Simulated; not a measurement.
**LiH2N: the cell at several levels of theory**

Aim: relax LiH2N built on the database structure prototype with PBE and r2SCAN and see how far the functionals disagree on the cell.

The runs shown are made with an electronic-structure code. PAW datasets, plane waves, zero pressure. The values are computed, spin-unpolarised, and not measurements.

## Step 1: The structure to begin with

Space group I-4 (No. 82), tetragonal; conventional cell a = 4.936 Å, c = 10.198 Å, 7.76 Å³ an atom. Li has 4 N at 2.18 Å and 4 H at 2.30 Å and 2 Li at 2.48 Å; Li has 4 N at 2.03–2.19 Å and 2 H at 2.16 Å; Li has 4 N at 2.04 Å and 4 H at 2.34 Å; H has 1 N at 1.02 Å.

Coordinates:

```cif
data_structure
_symmetry_space_group_name_H-M 'P 1'
_symmetry_Int_Tables_number 1
_cell_length_a 6.1790
_cell_length_b 6.1790
_cell_length_c 6.1790
_cell_angle_alpha 132.919
_cell_angle_beta 132.919
_cell_angle_gamma 68.782
_cell_volume 124.22
loop_
_atom_site_label
_atom_site_type_symbol
_atom_site_fract_x
_atom_site_fract_y
_atom_site_fract_z
_atom_site_occupancy
Li1 Li 0.25000 0.75000 0.50000 1
Li2 Li 0.49337 0.99337 0.50000 1
Li3 Li 0.00663 0.50663 0.50000 1
Li4 Li 0.00000 0.00000 0.00000 1
H1 H 0.21056 0.45932 0.91777 1
H2 H 0.70721 0.78944 0.24876 1
H3 H 0.54068 0.45845 0.75124 1
H4 H 0.54155 0.29279 0.08223 1
H5 H 0.92047 0.57726 0.88299 1
H6 H 0.69427 0.03748 0.11701 1
H7 H 0.42274 0.30573 0.34321 1
H8 H 0.96252 0.07953 0.65679 1
N1 N 0.63866 0.11526 0.98506 1
N2 N 0.34640 0.36134 0.47660 1
N3 N 0.88474 0.86979 0.52340 1
N4 N 0.13021 0.65360 0.01494 1
```

## Step 2: Relaxing with PBE

The input, input.yaml:

```yaml
crystal:
  lattice:
    - [-2.4679123069, 2.4679123069, 5.0989628058]
    - [2.4679123069, -2.4679123069, 5.0989628058]
    - [2.4679123069, 2.4679123069, -5.0989628058]
  atoms:
    - { symbol: Li, position: [0.25, 0.75, 0.5] }
    - { symbol: Li, position: [0.49336504, 0.99336504, 0.5] }
    - { symbol: Li, position: [0.00663496, 0.50663496, 0.5] }
    - { symbol: Li, position: [0.0, 0.0, 0.0] }
    - { symbol: H, position: [0.21056089, 0.45932134, 0.91776962] }
    - { symbol: H, position: [0.70720873, 0.78943911, 0.24876045] }
    - { symbol: H, position: [0.54067866, 0.45844828, 0.75123955] }
    - { symbol: H, position: [0.54155172, 0.29279127, 0.08223038] }
    - { symbol: H, position: [0.92047382, 0.57726064, 0.88299347] }
    - { symbol: H, position: [0.69426717, 0.03748035, 0.11700653] }
    - { symbol: H, position: [0.42273936, 0.30573283, 0.34321318] }
    - { symbol: H, position: [0.96251965, 0.07952618, 0.65678682] }
    - { symbol: "N", position: [0.63865725, 0.11526073, 0.98505523] }
    - { symbol: "N", position: [0.34639798, 0.36134275, 0.47660348] }
    - { symbol: "N", position: [0.88473927, 0.8697945, 0.52339652] }
    - { symbol: "N", position: [0.1302055, 0.65360202, 0.01494477] }
kpoints:
  mp_grid: { grid: [6, 6, 6] }
hamiltonian:
  xc: pbe
scf:
  occupations: { method: fermi_dirac, width: 0.02 }
relax:
  f_tol: 0.005
  cell: {}
```

The log of the run, shortened:

```text
[...]
Pseudopotentials: kind: paw
Pseudopotential: Li, paw, valence charge 3, recommended cutoff 420 eV (normal), Li.paw
Pseudopotential: H, paw, valence charge 1, recommended cutoff 420 eV (normal), H.paw
Pseudopotential: N, paw, valence charge 5, recommended cutoff 420 eV (normal), N.paw
Functional definition: PBE
[...]
Crystal: 16 atoms, lattice volume = 124.223 Å³
Basis set: ecut = 420 eV, 2469 PW (Γ), exchange–correlation on 90×90×90 points (8 copies of the dense FFT grid, shifted against one another)
Bands: 36, of which v1, the nominal top of the filled ones, is band 20 counted from 1 (19 counted from 0)
Symmetry: 4 space group operations
Space group: I-4 (ITA 82), of the structure as read, at distance tolerance 5.0e-5 Å
k-points: 36 of 216 (time reversal used)
[...]
SCF iter   1: F=—  HF=-2489.751155 eV  |F-HF|=—  |Δ(HF+E_count)|=         —  Δρ=1.32e-3  dr2=1.54e-3  ethr=1.77e-3  ⟨swp⟩=6.1  Hψ=6354  notcnv=0  defer=49
[...]
relax step   1: F+E_penalty+E_count = -2489.75160749 eV  Δ(F+E_penalty+E_count) = +0.000e0 eV  max|allowed force component| = 1.964e-1 eV/Å  Δτ_max = 0.0000 Å  P = +2.366 GPa  Ω = 124.223 Å³  (6 SCF iters, dr2 threshold 1.00e-7 eV, accepted)
[...]
  cell:  # Å, volume = 130.9456 Å³
    - [-2.5104652610377207, 2.5104652610377207, 5.194246378618539]
    - [2.5104652610377207, -2.5104652610377207, 5.194246378618539]
    - [2.5104652610377207, 2.5104652610377207, -5.194246378618539]
  atoms:
    - { symbol: Li, position: [0.2500000000000001, 0.75, 0.5] }
    - { symbol: Li, position: [0.49304776500361536, 0.9930477650036156, 0.5000000000000001] }
    - { symbol: Li, position: [0.00695223499638471, 0.5069522349963848, 0.5] }
    - { symbol: Li, position: [6.369354725298131e-20, 8.257056000936443e-20, -7.894023516304698e-21] }
    - { symbol: H, position: [0.21137313438033623, 0.4646862878542828, 0.9242399574180118] }
    - { symbol: H, position: [0.7128668230376756, 0.7886268656196639, 0.2533131534739466] }
    - { symbol: H, position: [0.5353137121457173, 0.45955366956372906, 0.7466868465260537] }
    - { symbol: H, position: [0.5404463304362711, 0.2871331769623245, 0.07576004258198825] }
    - { symbol: H, position: [0.9238020422854198, 0.5817853813501006, 0.8871954155459785] }
    - { symbol: H, position: [0.6945899658041224, 0.03660662673944143, 0.11280458445402164] }
    - { symbol: H, position: [0.4182146186498996, 0.30541003419587787, 0.34201666093531924] }
    - { symbol: H, position: [0.9633933732605588, 0.07619795771458031, 0.657983339064681] }
    - { symbol: N, position: [0.6387104982615064, 0.1132215036754793, 0.981950882850307] }
    - { symbol: N, position: [0.3432403845888007, 0.3612895017384939, 0.47451100541397323] }
    - { symbol: N, position: [0.8867784963245209, 0.8687293791748277, 0.5254889945860269] }
    - { symbol: N, position: [0.13127062082517266, 0.6567596154111995, 0.018049117149693206] }
```

Wall time 12 s (1 × NVIDIA H100 80GB HBM3 with 2 threads of AMD EPYC 7R13 (Zen 3), shared host); peak host memory 1.2 GiB.

Step by step:

```csv
step,energy change (meV/atom),largest force (eV/Å),pressure (GPa),volume (Å³/atom)
1,0.0,0.1964,2.37,7.764
2,-1.0,0.0719,0.91,8.002
3,-1.0,0.0180,-0.06,8.118
4,-0.9,0.0032,-0.01,8.132
5,-2.2,0.0023,0.19,8.132
6,-2.1,0.0021,0.02,8.184
7,-2.3,0.0021,0.03,8.184
```

Steps 5, 7 solve the same cell on a plane-wave basis chosen anew, so the energy can jump there without a move.

The table lists every geometry solved, with passes on a fresh basis, whose energies don't compare exactly with the rows above.

```
                       before   after   change
                a (Å)   4.936   5.021  +1.72 %
                c (Å)  10.198  10.388  +1.87 %
     volume (Å³/atom)   7.764   8.184  +5.41 %
shortest distance (Å)   1.020   1.026  +0.60 %
          space group     I-4     I-4     same
```

(Continued in part 2 of 2.)
